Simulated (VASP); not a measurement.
Input of a VASP 6.6.1 run:

INCAR

```
  ALGO = Fast
  EDIFF = 1E-6
  EDIFFG = -0.01
  ENCUT = 600
  GGA = RP
  IBRION = 2
  ISIF = 3
  ISMEAR = -1
  IVDW = 13
  LASPH = True
  LCHARG = False
  LREAL = False
  LWAVE = False
  NELM = 80
  NSW = 40
  PREC = Accurate
  SIGMA = 0.05
```

File KPOINTS:

```
k-points
0
Gamma
  7 7 7
```

The input POSCAR:

```
In2Au
1.0
    0.0000000000      3.2510000000      3.2510000000
    3.2510000000      0.0000000000      3.2510000000
    3.2510000000      3.2510000000      0.0000000000
Au In
1 2
Direct
    0.0000000000      0.0000000000      0.0000000000
    0.7500000000      0.7500000000      0.7500000000
    0.2500000000      0.2500000000      0.2500000000
```

Potentials or basis: VASP PAW PBE potentials, release 64 (Au, In_d).

Run with:

```console
$ cat potpaw_PBE.64/Au/POTCAR potpaw_PBE.64/In_d/POTCAR > POTCAR
$ mpirun -np 1 vasp_std > vasp.out
```

Q: Predict the band gap on the k mesh.

A: None (metal or under the smearing width).

Q: Predict the dispersion energy per atom.

A: -0.731 eV.

The path:
```
step  energy change (eV)  largest force (eV/Å)  pressure (GPa)  volume (Å³)
   1              0.0000                0.0000            2.92        68.72
   2             -0.0268                0.0000           -0.65        72.96
   3             -0.0288                0.0000            0.00        72.04
```

Caveat: the PAW data sets were made with another functional, which shifts forces and pressure a little; pairwise dispersion overbinds metals, which lowers pressure and volume. Spin-orbit coupling is left out, which matters for the levels of Au.

Time and hardware: the RPBE+D4 cell relaxation behind this (3 atoms in its input) took 3.1 min (wall time) on one MPI rank of AMD EPYC 7R43 (Zen 3). The host was shared with other jobs, which can slow a run.
